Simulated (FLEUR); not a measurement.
## MnAu: equation of state with LDA

MnAu:

```
Au Mn
1.0
     3.18872    0.00000    0.00000
     0.00000    3.18872    0.00000
     0.00000    0.00000    3.30986
Au Mn
1 1
Direct
  0.00000 0.00000 0.00000
  0.50000 0.50000 0.50000
```

The cell comes from a database or a generator and needn't be the stable form of this composition.

```
Program             : FLEUR MaX-R8.1 (later development tree)
Task                : equation of state
Functional          : LDA
Potentials or basis : all-electron
Basis               : FLAPW
Kmax                : 4.14 1/bohr
k mesh              : 8 × 8 × 8
Occupations         : fermi-dirac, width 0.05 eV
Spin                : collinear spin, program default start
```

```
Equilibrium volume                        : 14.94 Å³/atom (rough: see the caveat)
Bulk modulus at fixed shape and positions : 155 GPa (rough)
```

Energy against volume, from the lowest point:
| volume (Å³/atom) | energy (meV/atom) |
| --- | --- |
| 15.818 | 0.00 |
| 16.154 | 18.02 |
| 16.827 | 66.61 |
| 17.500 | 127.43 |
| 17.837 | 161.62 |

Caveat: the minimum lies near or beyond the end of the volumes run; the cell was scaled at fixed shape and fractional positions, which overstates the stiffness of a crystal with free parameters, most of all of layers and chains. The run has no spin-orbit coupling, so splittings on Au are missing.
